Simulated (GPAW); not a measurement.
Runs of GPAW 26.7.0 on Li2S. Symmetry: Fm-3m, No. 225, cubic system. Conventional cell: a = 5.689 Å, b = 5.689 Å, c = 5.689 Å, α = 90.00°, β = 90.00°, γ = 90.00°. Around S (site symmetry m-3m) lie 8 Li at 2.46 Å. Li (site symmetry -43m) is surrounded by 4 S at 2.46 Å. 

```tsv
task	level	potentials or basis	cell	smearing	optimizer	fmax	max steps	convergence	target pressure	gap on the mesh (eV)	pressure (GPa)	relaxed volume (Å³/atom)
single point	PBEsol	PAW data sets generated in the run's folder for this functional, pw	as given	gaussian 0.05 eV	-	-	-	-	-	3.21	-0.6	-
relaxation of cell and atoms	RPBE+D3(BJ)	the program's PAW data sets (release 1.2.1) made for this functional, pw	relaxed	fermi-dirac 0.05 eV	BFGS	0.02 eV/Å	100	density=1e-05 forces=0.0001	-	(b)	-0.2	12.39
relaxation of cell and atoms	PBEsol+D3(BJ)	PAW data sets generated in the run's folder for this functional, pw	relaxed	fermi-dirac 0.05 eV	BFGS	0.02 eV/Å	40	density=1e-05 forces=0.0001	-	3.15	0.0	14.29
relaxation of cell and atoms	PBEsol+D4	PAW data sets generated in the run's folder for this functional, pw	relaxed to 2 GPa	fermi-dirac 0.05 eV	BFGS	0.05 eV/Å	60	density=1e-05 forces=0.0001	2 GPa	3.15	2.2	-
relaxation of cell and atoms	BLYP+D4	PAW data sets generated in the run's folder for this functional, pw	relaxed to -1 GPa	fermi-dirac 0.05 eV	BFGS	0.05 eV/Å	60	density=1e-05 forces=0.0001	-1 GPa	(a)	-1.3	-
```

Alike in all rows: no spin polarisation; k mesh 8 × 8 × 8; cutoff (eV) 800.

Question: Fill in the values left out.

Answer: (a) 3.64; (b) 3.28.

Caveats: the real-space grid changes only in steps as the cell moves (some runs); the volume moved by over 15 % at a fixed basis, so the end points are rough (some runs); the volume moved by -19 % from the deposited cell, more than functionals usually miss (some runs); the relaxation stopped at its first step, so nothing moved (some runs).

A k mesh can miss the band edges.

Runs at the PBE level aren't shown here.

Wall-clock times with 3 atoms in the input: PBEsol single point, 18 s; BLYP+D4 cell relaxation, 22 s; RPBE+D3(BJ) cell relaxation, 44 s; PBEsol+D3(BJ) cell relaxation, 63 s; PBEsol+D4 cell relaxation, 94 s. They ran on one thread of Arm Neoverse V1. The times give a sense of scale, and aren't a controlled comparison. The hosts were shared, so the times are rough.
